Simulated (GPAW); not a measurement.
Runs of GPAW 26.7.0 on ZnCdSe2. The structure is tetragonal, space group P-4m2 (No. 115). Conventional cell: a = 4.150 Å, b = 4.150 Å, c = 5.962 Å, α = 90.00°, β = 90.00°, γ = 90.00°. Cd (site symmetry -4m2) is surrounded by 4 Se at 2.64 Å. Se (site symmetry 2mm) is surrounded by 2 Zn at 2.47 Å and 2 Cd at 2.64 Å. Around Zn (site symmetry -4m2) lie 4 Se at 2.47 Å. The cell comes from a database or a generator and needn't be the stable form of this composition.

| level | potentials or basis | eigensolver | gap on the mesh (eV) | pressure (GPa) | largest force (eV/Å) |
| --- | --- | --- | --- | --- | --- |
| BLYP | PAW data sets generated in the run's folder for this functional, pw | davidson | 0.72 | 4.5 | 0.02 |
| PBEsol | PAW data sets generated in the run's folder for this functional, pw | - | 0.66 | (a) | 0.07 |
| revPBE | the program's PAW data sets (release 1.2.1) made for this functional, pw | - | 0.91 | 3.1 | 0.06 |
| LDA | the program's PAW data sets (release 1.2.1) made for this functional, pw | - | 0.52 | -3.5 | 0.07 |
| RPBE | the program's PAW data sets (release 1.2.1) made for this functional, pw | - | 0.95 | (b) | 0.07 |

Alike in all rows: task band structure; no spin polarisation; cell as given; k mesh 5 × 5 × 4; cutoff (eV) 600; smearing fermi-dirac 0.05 eV.

Q: Estimate the missing entries.

A: (a) -1.4; (b) 3.7.

A k mesh can miss the band edges, and the runs leave out spin-orbit coupling on Cd, Se.

Runs at the PBE level aren't shown here.

Wall times with 4 atoms in the input: LDA band structure, 3.7 min; revPBE band structure, 3.8 min; PBEsol band structure, 3.8 min; RPBE band structure, 3.9 min; BLYP band structure, 4.6 min. They ran on one thread of Arm Neoverse V1. This isn't a like-for-like benchmark. The hosts were shared with other jobs, which can slow a run.
